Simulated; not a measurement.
Theory: DFT r2SCAN, scalar-relativistic, plane waves, PAW.

Settings: cutoff 500 eV, Γ-centred mesh 15×15×15 on the computed 4-atom cell, Gaussian smearing of 0.10 eV; no spin polarisation.

```
Hf Nb C
1.0
     1.56871    0.90570    5.13537
    -1.56871    0.90570    5.13537
     0.00000   -1.81139    5.13537
Hf Nb C
1 1 2
Direct
  0.00000 0.00000 0.00000
  0.50000 0.50000 0.50000
  0.24841 0.24841 0.24841
  0.75159 0.75159 0.75159
```

(1) Is this geometry at equilibrium? Which atom feels the largest force?

(2) Give all forces and the stress.

Spin–orbit coupling is left out, which can shift energies with elements as heavy as these.

Results:

(1) It isn't. Atom 3 (C) feels (0.00, 0.00, -0.27) eV/Å, 0.266 eV/Å in size, and symmetry-related atoms feel the same size.

(2)
```json
{"atom": "Hf1", "Fx": "0.000", "Fy": "0.000", "Fz": "0.000"}
{"atom": "Nb2", "Fx": "0.000", "Fy": "0.000", "Fz": "0.000"}
{"atom": "C3", "Fx": "0.000", "Fy": "0.000", "Fz": "-0.266"}
{"atom": "C4", "Fx": "0.000", "Fy": "0.000", "Fz": "0.266"}
```
Stress (GPa, compression positive):
```
24.83  0.00  0.00
 0.00 24.83  0.00
 0.00  0.00 24.92
```

The r2SCAN single point behind this (4 atoms in its input) took 27 s of wall time on one thread (processor not recorded). Launch command: `dft run input.yaml --threads 1 --pin off --max-ram 1331MiB --backend cpu --events-out ev --progress --plain --runs-dir out`. The program was a development build.
